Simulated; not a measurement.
A relaxation computed with an electronic-structure code, from input to last step.

```yaml
crystal:
  lattice:
    - [5.3053019711, 0.0, 0.0]
    - [0.0, 5.3053019711, 0.0]
    - [0.0, 0.0, 4.879828]
  atoms:
    - { symbol: Fe, position: [0.0, 0.0, 0.476167], spin: -3.76 }
    - { symbol: Fe, position: [0.5, 0.5, 0.476163], spin: 3.76 }
    - { symbol: Bi, position: [0.0, 0.5, 0.048707] }
    - { symbol: Bi, position: [0.5, 0.0, 0.048707] }
    - { symbol: O, position: [0.5, 0.5, 0.856306], spin: 0.27 }
    - { symbol: O, position: [0.0, 0.0, 0.856303], spin: -0.27 }
    - { symbol: O, position: [0.2499995, 0.7500005, 0.330413] }
    - { symbol: O, position: [0.7500005, 0.2499995, 0.330413] }
    - { symbol: O, position: [0.2499995, 0.2499995, 0.330413] }
    - { symbol: O, position: [0.7500005, 0.7500005, 0.330413] }
basis:
  ecutwfc: 420
kpoints:
  mp_grid: { grid: [6, 6, 6] }
hamiltonian:
  xc: pbe
  dispersion: d3bj
scf:
  occupations: { method: gaussian, width: 0.02 }
output:
  forces: true
  stress: true
  eigenvalues: true
  populations: true
magnetization:
  spin_polarized: true
relax:
  adjacent_minimum: "off"
  f_tol: 0.005
  max_steps: 80
  cell: { stress_tol: 0.05 }
```

```bash
dft run input.yaml --threads 2 --pin off --max-ram 5120MiB --backend cpu --events-out ev --progress --plain --runs-dir out
```

All numbers below come from an electronic-structure code, DFT PBE+D3(BJ), scalar-relativistic, plane waves, PAW.

Of 10 frames 10 are shown, positions in Å and forces in eV/Å; the SCF threshold varies from step to step. Steps run on the plane waves of an earlier cell, with a Pulay correction in the pressure. The basis is chosen afresh for the last frame, the zero of the energies, and at times for earlier ones too; energy and pressure step there, also at an unchanged geometry.

```xyz
10
Lattice="5.3053 0.0000 0.0000 0.0000 5.3053 0.0000 0.0000 0.0000 4.8798" Properties=species:S:1:pos:R:3:forces:R:3 pbc="T T T" step=1 free_energy_over_end_meV_per_atom=6.19 pressure_GPa=-3.87
Fe    0.0000    0.0000    2.3236    0.0000    0.0000    0.1753
Fe    2.6527    2.6527    2.3236    0.0000    0.0000    0.1758
Bi    0.0000    2.6527    0.2377    0.0000    0.0000    0.0091
Bi    2.6527    0.0000    0.2377    0.0000    0.0000    0.0091
O     2.6527    2.6527    4.1786    0.0000    0.0000   -0.3857
O     0.0000    0.0000    4.1786    0.0000    0.0000   -0.3853
O     1.3263    3.9790    1.6124    0.0000    0.0000    0.1004
O     3.9790    1.3263    1.6124    0.0000    0.0000    0.1004
O     1.3263    1.3263    1.6124    0.0000    0.0000    0.1004
O     3.9790    3.9790    1.6124    0.0000    0.0000    0.1004
10
Lattice="5.2494 0.0000 0.0000 0.0000 5.2494 0.0000 0.0000 0.0000 4.7462" Properties=species:S:1:pos:R:3:forces:R:3 pbc="T T T" step=2 free_energy_over_end_meV_per_atom=2.20 pressure_GPa=0.32
Fe    0.0000    0.0000    2.2787    0.0000    0.0000   -0.3167
Fe    2.6247    2.6247    2.2787    0.0000    0.0000   -0.3164
Bi    0.0000    2.6247    0.1748    0.0000    0.0000    0.1237
Bi    2.6247    0.0000    0.1748    0.0000    0.0000    0.1237
O     2.6247    2.6247    4.1192    0.0000    0.0000   -0.3677
O     0.0000    0.0000    4.1192    0.0000    0.0000   -0.3674
O     1.3124    3.9371    1.5596    0.0000    0.0000    0.2802
O     3.9371    1.3124    1.5596    0.0000    0.0000    0.2802
O     1.3124    1.3124    1.5596    0.0000    0.0000    0.2802
O     3.9371    3.9371    1.5596    0.0000    0.0000    0.2802
10
Lattice="5.2455 0.0000 0.0000 0.0000 5.2455 0.0000 0.0000 0.0000 4.7544" Properties=species:S:1:pos:R:3:forces:R:3 pbc="T T T" step=3 free_energy_over_end_meV_per_atom=1.96 pressure_GPa=3.00
Fe    0.0000    0.0000    2.2647    0.0000    0.0000   -0.1122
Fe    2.6227    2.6227    2.2647    0.0000    0.0000   -0.1121
Bi    0.0000    2.6227    0.2252    0.0000    0.0000   -0.5942
Bi    2.6227    0.0000    0.2252    0.0000    0.0000   -0.5942
O     2.6227    2.6227    4.0803    0.0000    0.0000    0.1787
O     0.0000    0.0000    4.0803    0.0000    0.0000    0.1787
O     1.3114    3.9341    1.5691    0.0000    0.0000    0.2638
O     3.9341    1.3114    1.5691    0.0000    0.0000    0.2638
O     1.3114    1.3114    1.5691    0.0000    0.0000    0.2638
O     3.9341    3.9341    1.5691    0.0000    0.0000    0.2638
10
Lattice="5.2567 0.0000 0.0000 0.0000 5.2567 0.0000 0.0000 0.0000 4.8142" Properties=species:S:1:pos:R:3:forces:R:3 pbc="T T T" step=4 free_energy_over_end_meV_per_atom=-0.93 pressure_GPa=-0.13
Fe    0.0000    0.0000    2.2980    0.0000    0.0000   -0.1106
Fe    2.6284    2.6284    2.2980    0.0000    0.0000   -0.1105
Bi    0.0000    2.6284    0.2141    0.0000    0.0000   -0.0831
Bi    2.6284    0.0000    0.2141    0.0000    0.0000   -0.0831
O     2.6284    2.6284    4.1301    0.0000    0.0000   -0.0133
O     0.0000    0.0000    4.1301    0.0000    0.0000   -0.0131
O     1.3142    3.9425    1.5942    0.0000    0.0000    0.1035
O     3.9425    1.3142    1.5942    0.0000    0.0000    0.1035
O     1.3142    1.3142    1.5942    0.0000    0.0000    0.1035
O     3.9425    3.9425    1.5942    0.0000    0.0000    0.1035
10
Lattice="5.2507 0.0000 0.0000 0.0000 5.2507 0.0000 0.0000 0.0000 4.8201" Properties=species:S:1:pos:R:3:forces:R:3 pbc="T T T" step=5 free_energy_over_end_meV_per_atom=-1.19 pressure_GPa=-0.09
Fe    0.0000    0.0000    2.3001    0.0000    0.0000   -0.1094
Fe    2.6253    2.6253    2.3001    0.0000    0.0000   -0.1093
Bi    0.0000    2.6253    0.2104    0.0000    0.0000   -0.0170
Bi    2.6253    0.0000    0.2104    0.0000    0.0000   -0.0170
O     2.6253    2.6253    4.1330    0.0000    0.0000    0.0237
O     0.0000    0.0000    4.1330    0.0000    0.0000    0.0238
O     1.3127    3.9380    1.5996    0.0000    0.0000    0.0513
O     3.9380    1.3127    1.5996    0.0000    0.0000    0.0513
O     1.3127    1.3127    1.5996    0.0000    0.0000    0.0513
O     3.9380    3.9380    1.5996    0.0000    0.0000    0.0513
10
Lattice="5.2483 0.0000 0.0000 0.0000 5.2483 0.0000 0.0000 0.0000 4.8126" Properties=species:S:1:pos:R:3:forces:R:3 pbc="T T T" step=6 free_energy_over_end_meV_per_atom=-1.45 pressure_GPa=0.02
Fe    0.0000    0.0000    2.2900    0.0000    0.0000    0.0012
Fe    2.6242    2.6242    2.2900    0.0000    0.0000    0.0012
Bi    0.0000    2.6242    0.2061    0.0000    0.0000   -0.0057
Bi    2.6242    0.0000    0.2061    0.0000    0.0000   -0.0057
O     2.6242    2.6242    4.1282    0.0000    0.0000   -0.0040
O     0.0000    0.0000    4.1282    0.0000    0.0000   -0.0040
O     1.3121    3.9362    1.6015    0.0000    0.0000    0.0042
O     3.9362    1.3121    1.6015    0.0000    0.0000    0.0042
O     1.3121    1.3121    1.6015    0.0000    0.0000    0.0042
O     3.9362    3.9362    1.6015    0.0000    0.0000    0.0042
10
Lattice="5.2498 0.0000 0.0000 0.0000 5.2498 0.0000 0.0000 0.0000 4.8093" Properties=species:S:1:pos:R:3:forces:R:3 pbc="T T T" step=7 free_energy_over_end_meV_per_atom=-1.46 pressure_GPa=0.00
Fe    0.0000    0.0000    2.2878    0.0000    0.0000    0.0003
Fe    2.6249    2.6249    2.2878    0.0000    0.0000    0.0003
Bi    0.0000    2.6249    0.2053    0.0000    0.0000   -0.0001
Bi    2.6249    0.0000    0.2053    0.0000    0.0000   -0.0001
O     2.6249    2.6249    4.1258    0.0000    0.0000   -0.0007
O     0.0000    0.0000    4.1258    0.0000    0.0000   -0.0007
O     1.3125    3.9374    1.6008    0.0000    0.0000    0.0002
O     3.9374    1.3125    1.6008    0.0000    0.0000    0.0002
O     1.3125    1.3125    1.6008    0.0000    0.0000    0.0002
O     3.9374    3.9374    1.6008    0.0000    0.0000    0.0002
10
Lattice="5.2498 0.0000 0.0000 0.0000 5.2498 0.0000 0.0000 0.0000 4.8093" Properties=species:S:1:pos:R:3:forces:R:3 pbc="T T T" step=8 free_energy_over_end_meV_per_atom=0.01 pressure_GPa=-0.18
Fe    0.0000    0.0000    2.2878    0.0000    0.0000   -0.0004
Fe    2.6249    2.6249    2.2878    0.0000    0.0000   -0.0004
Bi    0.0000    2.6249    0.2053    0.0000    0.0000   -0.0015
Bi    2.6249    0.0000    0.2053    0.0000    0.0000   -0.0015
O     2.6249    2.6249    4.1258    0.0000    0.0000    0.0006
O     0.0000    0.0000    4.1258    0.0000    0.0000    0.0006
O     1.3125    3.9374    1.6008    0.0000    0.0000    0.0006
O     3.9374    1.3125    1.6008    0.0000    0.0000    0.0006
O     1.3125    1.3125    1.6008    0.0000    0.0000    0.0006
O     3.9374    3.9374    1.6008    0.0000    0.0000    0.0006
10
Lattice="5.2479 0.0000 0.0000 0.0000 5.2479 0.0000 0.0000 0.0000 4.8031" Properties=species:S:1:pos:R:3:forces:R:3 pbc="T T T" step=9 free_energy_over_end_meV_per_atom=-0.11 pressure_GPa=0.00
Fe    0.0000    0.0000    2.2844    0.0000    0.0000    0.0001
Fe    2.6240    2.6240    2.2844    0.0000    0.0000    0.0001
Bi    0.0000    2.6240    0.2028    0.0000    0.0000   -0.0005
Bi    2.6240    0.0000    0.2028    0.0000    0.0000   -0.0005
O     2.6240    2.6240    4.1225    0.0000    0.0000    0.0000
O     0.0000    0.0000    4.1225    0.0000    0.0000    0.0000
O     1.3120    3.9359    1.5992    0.0000    0.0000    0.0002
O     3.9359    1.3120    1.5992    0.0000    0.0000    0.0002
O     1.3120    1.3120    1.5992    0.0000    0.0000    0.0002
O     3.9359    3.9359    1.5992    0.0000    0.0000    0.0002
10
Lattice="5.2479 0.0000 0.0000 0.0000 5.2479 0.0000 0.0000 0.0000 4.8031" Properties=species:S:1:pos:R:3:forces:R:3 pbc="T T T" step=10 free_energy_over_end_meV_per_atom=0.00 pressure_GPa=-0.01
Fe    0.0000    0.0000    2.2844    0.0000    0.0000    0.0000
Fe    2.6240    2.6240    2.2844    0.0000    0.0000    0.0000
Bi    0.0000    2.6240    0.2028    0.0000    0.0000   -0.0006
Bi    2.6240    0.0000    0.2028    0.0000    0.0000   -0.0006
O     2.6240    2.6240    4.1225    0.0000    0.0000    0.0001
O     0.0000    0.0000    4.1225    0.0000    0.0000    0.0001
O     1.3120    3.9359    1.5992    0.0000    0.0000    0.0002
O     3.9359    1.3120    1.5992    0.0000    0.0000    0.0002
O     1.3120    1.3120    1.5992    0.0000    0.0000    0.0002
O     3.9359    3.9359    1.5992    0.0000    0.0000    0.0002
```

Time: 7.9 min on 2 threads of Arm Neoverse V2, on a shared host, peak memory 0.79 GiB.

Spin-orbit coupling is left out, which matters for the bands of heavy elements. An atom lies near a switch of its D3 coefficient C6 between reference coordination numbers, so the dispersion energy changes steeply there and can make or shift the minimum.